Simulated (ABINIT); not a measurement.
# CuO (Tenorite) (Cc) in ABINIT: reference runs

How does CuO (Tenorite) come out in PBEsol? The cell is run as given.

Program: ABINIT 10.8.3 (patched build). These are calculated values, not measurements. Logs are shortened: lines on timing, memory, paths and dates and some standing lists are left out, and cuts for length are marked. The log counts tension as positive stress, the text compression.

## 1. The structure

It takes space group Cc (No. 9, monoclinic). The conventional cell has a = 4.689 Å, b = 3.427 Å, c = 5.132 Å, α = 90.00°, β = 99.65°, γ = 90.00°. Cu (site symmetry 1) has 4 O at 1.91 to 2.02 Å as nearest neighbours. O (site symmetry 1) is surrounded by 4 Cu at 1.91 to 2.02 Å.

## 2. Single point, PBEsol

run.abi

```
pp_dirpath "./"
pseudos "Cu.GGA_PBE-JTH.xml, O.GGA_PBE-JTH.xml"

acell 2.903984019 2.903984019 5.1321 Angstrom
rprim
     0.8073908068    -0.5900170210     0.0000000000
     0.8073908068     0.5900170210     0.0000000000
    -0.1676807457     0.0000000000     0.9858413501
ntypat 2
znucl 29 8
natom 4
typat 1 1 2 2
xred
     0.4968000000     0.0032000000     0.5000000000
     0.0032000000     0.4968000000     0.0000000000
     0.4056000000     0.5714000000     0.7537000000
     0.5714000000     0.4056000000     0.2537000000
chkprim 0
chksymtnons 0
tolsym 1.0e-6

ecut 26.0
pawecutdg 48.0
pawxcdev 0

kptopt 1
ngkpt 10 10 5
nshiftk 1
shiftk 0.0 0.0 0.0

ixc -116133

nband 30
occopt 3
tsmear 0.05 eV

nstep 100
tolvrs 1.0e-9

iomode 3
prtwf 0
prtden 0
prteig 0
prtebands 0
enunit 2
```

Potentials or basis: JTH PAW PBE v2.0.

On the command line:

```sh
abinit run.abi > log 2>&1
```

run.abo:

```text
.Version 10.8.3 of ABINIT
 Symmetries : space group Cc (#  9); Bravais mC (1-face-center monocl.)
================================================================================
 Values of the parameters that define the memory need of the present run
     intxc =       0    ionmov =       0      iscf =      17    lmnmax =      18
     lnmax =       6     mgfft =      48  mpssoang =       3    mqgrid =    3001
     natom =       4  nloc_mem =       2    nspden =       1   nspinor =       1
    nsppol =       1      nsym =       2    n1xccc =       1    ntypat =       2
    occopt =       3   xclevel =       2
       mpw =        1751          nfft =       34992          nkpt =         141
 PAW method is used; the additional fine FFT grid is defined by:
   mgfftf=        64    nfftf =     82944
================================================================================
================================================================================

--------------------------------------------------------------------------------
------------- Echo of variables that govern the present computation ------------
--------------------------------------------------------------------------------
 -outvars: echo values of preprocessed input variables --------
            acell      5.4877344699E+00  5.4877344699E+00  9.6982634508E+00 Bohr
              amu      6.35460000E+01  1.59994000E+01
          chkprim           0
      chksymtnons           0
             ecut      2.60000000E+01 Hartree
           enunit           2
                       outvar_i_n : Printing only first  50 k-points.
              ixc     -116133
                       outvar_i_n : Printing only first  50 k-points.
         kptrlatt       10    0    0      0   10    0      0    0    5
          kptrlen      4.84913173E+01
            natom           4
            nband          30
            ngfft          27      27      48
          ngfftdg          36      36      64
             nkpt         141
            nstep         100
             nsym           2
           ntypat           2
                       prtocc : prtvol=0, do not print more k-points.
           occopt           3
        pawecutdg      4.80000000E+01 Hartree
         pawxcdev           0
           prtden           0
        prtebands           0
           prteig           0
            prtwf           0
            rprim      8.0739080680E-01 -5.9001702100E-01  0.0000000000E+00
                       8.0739080680E-01  5.9001702100E-01  0.0000000000E+00
                      -1.6768074570E-01  0.0000000000E+00  9.8584135010E-01
          spgroup           9
           tolsym      1.00000000E-06
           tolvrs      1.00000000E-09
           tsmear      1.83746611E-03 Hartree
            typat      1  1  2  2
[... 183 lines left out ...]
  -3.92400   -3.92398   -2.36883   -2.36882   -2.36774   -2.36741   -2.35252   -2.35250
  -0.52881   -0.47937   -0.10030   -0.00301    0.01039    0.07722    0.08024    0.08297
   0.09002    0.10053    0.10349    0.10991    0.11739    0.12151    0.12438    0.14240
   0.21003    0.23588    0.26166    0.41743    0.49838    0.68605
      occupation numbers for kpt#   1
   2.00000    2.00000    2.00000    2.00000    2.00000    2.00000    2.00000    2.00000
   2.00000    2.00000    2.00000    2.00000    2.00000    2.00000    2.00000    2.00000
   2.00000    2.00000    2.00000    2.00000    2.00000    2.00000    2.00000    2.00000
   0.02306    0.00000    0.00000    0.00000    0.00000    0.00000
 prteigrs : prtvol=0 or 1, do not print more k-points.

 Fermi (or HOMO) energy (eV) =   5.49267   Average Vxc (eV)= -11.67687
 Eigenvalues (   eV  ) for nkpt= 141  k points:
 kpt#   1, nband= 30, wtk=  0.00200, kpt=  0.0000  0.0000  0.0000 (reduced coord)
-106.77756 -106.77688  -64.45907  -64.45884  -64.42960  -64.42045  -64.01531  -64.01481
 -14.38965  -13.04440   -2.72922   -0.08194    0.28266    2.10130    2.18346    2.25766
   2.44945    2.73562    2.81598    2.99077    3.19426    3.30641    3.38466    3.87479
   5.71524    6.41855    7.12020   11.35883   13.56161   18.66839
 prteigrs : prtvol=0 or 1, do not print more k-points.

--- !EnergyTerms
iteration_state     : {dtset: 1, }
comment             : Components of total free energy in Hartree
kinetic             :  3.68231635893483E+01
hartree             :  1.04130590345277E+02
xc                  : -1.11790086365230E+01
Ewald energy        : -2.48309193487395E+02
psp_core            :  1.52386630824321E+01
local_psp           : -2.62628655936440E+02
PAW spherical_terms : -6.18956569110815E+01
internal            : -4.27820097954383E+02
'-kT*entropy'       : -7.03888351797723E-04
total_energy        : -4.27820801842735E+02
total_energy_eV     : -1.16415970830080E+04
...

--- !EnergyTermsDC
iteration_state     : {dtset: 1, }
comment             : '"Double-counting" decomposition of free energy'
band_energy         : -4.36623733348047E+01
Ewald energy        : -2.48309193487395E+02
psp_core            :  1.52386630824321E+01
xc_dc               : -1.00759501327310E+02
PAW spherical_terms : -5.03277001156563E+01
internal            : -4.27820105182734E+02
'-kT*entropy'       : -7.03888351797723E-04
total_energy_dc     : -4.27820809071086E+02
total_energy_dc_eV  : -1.16415972797014E+04
...

--- !EnergyTermsWithPAWCore
iteration_state     : {dtset: 1, }
comment             : 'Components of total free energy, including PAW core contributions'
Total energy        : -3.45726092737342E+03
Total energy DC     : -3.45726093460177E+03
Total energy (eV)   : -9.40768624478965E+04
Total energy DC (eV): -9.40768626445900E+04
...

 Cartesian components of stress tensor (hartree/bohr^3)
  sigma(1 1)=  9.86473069E-05  sigma(3 2)=  0.00000000E+00
  sigma(2 2)=  1.52758502E-05  sigma(3 1)=  3.94814434E-05
  sigma(3 3)=  1.38179458E-04  sigma(2 1)=  0.00000000E+00

-Cartesian components of stress tensor (GPa)         [Pressure= -2.4724E+00 GPa]
- sigma(1 1)=  2.90230397E+00  sigma(3 2)=  0.00000000E+00
- sigma(2 2)=  4.49431030E-01  sigma(3 1)=  1.16158417E+00
- sigma(3 3)=  4.06538000E+00  sigma(2 1)=  0.00000000E+00

== END DATASET(S) ==============================================================
================================================================================

 -outvars: echo values of variables after computation  --------
            acell      5.4877344699E+00  5.4877344699E+00  9.6982634508E+00 Bohr
           etotal     -4.2782080907E+02
            fcart     -1.1989843649E-02 -6.5365568270E-03  4.5860510795E-03
                      -1.1989843649E-02  6.5365568270E-03  4.5860510795E-03
                       1.1989843649E-02 -7.4862991668E-03 -4.5860510795E-03
                       1.1989843649E-02  7.4862991668E-03 -4.5860510795E-03
            rprim      8.0739080680E-01 -5.9001702100E-01  0.0000000000E+00
                       8.0739080680E-01  5.9001702100E-01  0.0000000000E+00
                      -1.6768074570E-01  0.0000000000E+00  9.8584135010E-01
           strten      9.8647306921E-05  1.5275850236E-05  1.3817945771E-04
                       0.0000000000E+00  3.9481443414E-05  0.0000000000E+00
           xangst      7.4204782251E-01 -8.4573423996E-01  2.5297181964E+00
                       1.1723250000E+00  8.4573423996E-01  0.0000000000E+00
                       1.6421232327E+00  2.8408171999E-01  3.8132972093E+00
                       2.0724004102E+00 -2.8408171999E-01  1.2835790129E+00
             xred      4.9680000000E-01  3.2000000000E-03  5.0000000000E-01
                       3.2000000000E-03  4.9680000000E-01  0.0000000000E+00
                       4.0560000000E-01  5.7140000000E-01  7.5370000000E-01
                       5.7140000000E-01  4.0560000000E-01  2.5370000000E-01
 Calculation completed.
```

It took 5.7 min on 1 thread of Arm Neoverse V2, shared host; peak memory 0.29 GiB.

Results:

```
Free energy                                           : -11641.5973 eV
Pressure                                              : -2.5 GPa
Largest force                                         : 0.764 eV/Å
Band gap on the k mesh                                : none (metal or under the smearing width)
Valence electrons inside the program's atomic spheres : Cu 17.31; O 4.50
```

Forces on the atoms (eV/Å):
```
Cu  -0.617 -0.336  0.236
Cu  -0.617  0.336  0.236
O    0.617 -0.385 -0.236
O    0.617  0.385 -0.236
```

Stress tensor (GPa, compression positive):
```
-2.90  0.00 -1.16
 0.00 -0.45  0.00
-1.16  0.00 -4.07
```

Caveat: the PAW data sets were made with another functional, which shifts forces and pressure a little; the run has no spin polarisation; semilocal functionals often make such compounds metallic where correlation or magnetic order opens a gap, which also shifts bond lengths. With open d or f shells a metallic result of PBEsol can be an artefact of self-interaction; +U or a hybrid may open a gap.
